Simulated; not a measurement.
Runs of the program on SiO2. The structure is monoclinic, space group P2_1 (No. 4). The conventional cell has a = 5.187 Å, b = 8.465 Å, c = 5.227 Å, α = 90.00°, β = 119.22°, γ = 90.00°. Around Si (site symmetry 1) lie 4 O at 1.61 to 1.62 Å. Si (site symmetry 1) has 4 O at 1.61 to 1.62 Å as nearest neighbours. O (site symmetry 1) has 2 Si at 1.61 Å as nearest neighbours. O (site symmetry 1) has 2 Si at 1.62 Å as nearest neighbours. Around O (site symmetry 1) lie 2 Si at 1.62 Å. O (site symmetry 1) has 2 Si at 1.62 Å as nearest neighbours. The cell comes from a database or a generator and needn't be the stable form of this composition.

```csv
task,level,cell,cutoff (eV),gap on the mesh (eV),pressure (GPa),largest force (eV/Å)
projected density of states,r2SCAN,as given,500,6.01,(c),0.15
projected density of states,PBEsol,as given,420,5.43,-1.8,0.05
relaxation of cell and atoms,r2SCAN+D3(BJ),relaxed,500,6.40,0.0,-
projected density of states,LDA,as given,420,(a),-5.0,(b)
```

Alike in all rows: potentials or basis built-in PAW; no spin polarisation; k mesh 6 × 3 × 6; smearing fermi-dirac 0.05 eV.

Estimate the missing entries.

(a) 5.23; (b) 0.22; (c) -3.7.

Caveats: odd divisions of the mesh miss points on the zone boundary, where band edges often lie, so the gap on the mesh can be too wide; the PAW data sets come from PBE, with cores solved anew for the run's functional, which leaves a small shift of forces and pressure; the density of states is complete only up to the lowest level of the last band computed (some runs); the plane-wave basis is chosen anew once the cell has moved, so the energies of steps on either side of that aren't comparable (some runs).

A k mesh can miss the band edges.

Not every run made on this cell is shown here.

Timing: 4 timed runs behind this (inputs of 12 atoms) took 60 s to 8 min of wall time each, on 4 threads of Arm Neoverse V1 or Arm Neoverse V2. Among them: r2SCAN+D3(BJ) cell relaxation, 8 min. Launch command: `dft run input.yaml --threads 4 --pin off --max-ram 11264MiB --backend cpu --events-out ev --progress --plain --runs-dir out`. The hosts were shared, and the program was a development build.
